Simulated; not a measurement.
# SnP: the cost of one run

Program: an electronic-structure code. Level of theory: DFT PBEsol, with the methods named in each step. These are calculated values, not measurements.

1 further run of the same task is left out (it didn't finish).

## Step 1: Starting point

Symmetry: I4mm, No. 107, tetragonal system. Conventional cell: a = 3.831 Å, b = 3.831 Å, c = 5.963 Å, α = 90.00°, β = 90.00°, γ = 90.00°. Around Sn (site symmetry 4mm) lie 5 P at 2.55 to 2.74 Å. Around P (site symmetry 4mm) lie 5 Sn at 2.55 to 2.74 Å.

As a file:

```xyz
2
Lattice="-1.9155 1.9155 2.9815 1.9155 -1.9155 2.9815 1.9155 1.9155 -2.9815" Properties=species:S:1:pos:R:3 pbc="T T T"
Sn    0.0000    0.0000    0.0000
P     0.0000    0.0000    2.5522
```

Atoms are numbered in the order of the input: Sn1, P2.

## Step 2: Cell and atoms relaxed, PAW

Input file input.yaml:

```yaml
crystal:
  lattice:
    - [-1.9155, 1.9155, 2.9815]
    - [1.9155, -1.9155, 2.9815]
    - [1.9155, 1.9155, -2.9815]
  atoms:
    - { symbol: Sn, position: [0.0, 0.0, 0.0] }
    - { symbol: P, position: [0.428, 0.428, 0.0] }
kpoints:
  mp_grid: { grid: [15, 15, 15] }
scf:
  occupations: { method: fermi_dirac, width: 0.05 }
hamiltonian:
  xc: pbesol
  pseudopotentials: { kind: paw }
output:
  forces: true
  stress: true
relax:
  f_tol: 0.005
  max_steps: 50
  cell: {}
```

Run with:

```bash
dft run input.yaml --threads 1 --pin off --max-ram 2048MiB --backend cpu --events-out ev --progress --plain --runs-dir out
```

What time and memory should one allow on 1 thread of AMD EPYC, shared host?

About 2.9 min, with a peak of 0.54 GiB.
